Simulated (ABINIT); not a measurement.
**CaF2 (Fluorite): single point with r2SCAN**

The system is CaF2 (Fluorite).

```
Ca F
1.0
     0.00000    2.73100    2.73100
     2.73100    0.00000    2.73100
     2.73100    2.73100    0.00000
Ca F
1 2
Direct
  0.00000 0.00000 0.00000
  0.75000 0.75000 0.75000
  0.25000 0.25000 0.25000
```

* Program: ABINIT 10.8.3 (patched build)
* Task: single point
* Functional: r2SCAN
* Potentials or basis: JTH PAW PBE v2.0
* Cutoff: 762 eV
* k mesh: 10 × 10 × 10
* Occupations: fermi-dirac, width 0.05 eV
* Spin: no spin polarisation
* Fine-grid cutoff: 1360.57 eV

```yaml
Pressure: -2.0 GPa
Band_gap_on_the_k_mesh: 7.95 eV, indirect (least direct gap 8.21 eV)
Valence_electrons_inside_the_program's_atomic_spheres: Ca 7.40; F 5.73
```

Levels at points of the mesh, in eV from the valence-band top:
| k point | band 9 | band 10 | band 11 | band 12 | band 13 | band 14 | band 15 | band 16 |
| --- | --- | --- | --- | --- | --- | --- | --- | --- |
| (0.00, 0.00, 0.00) | -2.09 | -0.26 | -0.26 | -0.26 | 7.95 | 9.99 | 9.99 | 12.16 |
| (0.50, 0.00, 0.00) | -1.27 | -1.24 | -0.84 | -0.84 | 10.18 | 10.18 | 10.67 | 11.24 |
| (0.50, 0.50, 0.00) | -1.66 | -0.35 | -0.35 | 0.00 | 8.75 | 10.45 | 10.91 | 11.80 |

It took 2 min on 1 thread of Arm Neoverse V2, with other jobs on the host, peak memory 0.19 GiB.

Caveat: the PAW data sets were made with another functional, which shifts forces and pressure a little. A k mesh can miss the band edges.
